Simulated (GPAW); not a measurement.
Fitting the PBEsol+D3(BJ) energy curve of ScIr2

```cif
data_structure
_symmetry_space_group_name_H-M 'Fd-3m:1'
_symmetry_Int_Tables_number 227
_cell_length_a 7.3480
_cell_length_b 7.3480
_cell_length_c 7.3480
_cell_angle_alpha 90.000
_cell_angle_beta 90.000
_cell_angle_gamma 90.000
_cell_volume 396.74
loop_
_atom_site_label
_atom_site_type_symbol
_atom_site_symmetry_multiplicity
_atom_site_Wyckoff_symbol
_atom_site_fract_x
_atom_site_fract_y
_atom_site_fract_z
_atom_site_occupancy
Ir1 Ir 16 d 0.37500 0.62500 0.37500 1
Sc1 Sc 8 a 0.25000 0.25000 0.25000 1
```

The cell was scaled at fixed shape and fractions and run with GPAW, PAW data sets generated for this functional, cutoff 600 eV; PBEsol+D3(BJ), k mesh 5 × 5 × 5 on the cell of 6 atoms, fermi-dirac occupations of 0.05 eV, no spin polarisation, no spin-orbit coupling. Energies are those that the program minimises, any entropy of the smearing included. For a metal such a mesh isn't converged to the digits shown.

```csv
V (Å³/atom),energy over the lowest row (meV/atom)
15.5390,7.87
15.8697,0.00
16.2003,?
16.5309,16.45
16.8615,38.44
17.1921,68.29
17.5227,105.11
```

Question: Fit the third-order Birch-Murnaghan form, give V0, B0 and B′, and predict the energy left open.

Answer: With y = (V0/V)^(2/3), E = E0 + (9 V0 B0/16) [(y - 1)³ B′ + (y - 1)² (6 - 4y)]. Least squares through the rows shown give V0 = 15.9322 Å³/atom, E0 = -0.20 meV, B0 = 254.1 GPa (1 eV/Å³ = 160.218 GPa) and B′ = 4.63, with a largest miss of 0.01 meV. At V = 16.2003 the form with these constants gives 3.27 meV; the run gave 3.26 meV an atom.

The PBEsol+D3(BJ) equation of state behind this (6 atoms in its input) took 8.2 min of wall time on one thread of Arm Neoverse V2. The host was shared with other jobs, which can slow a run.
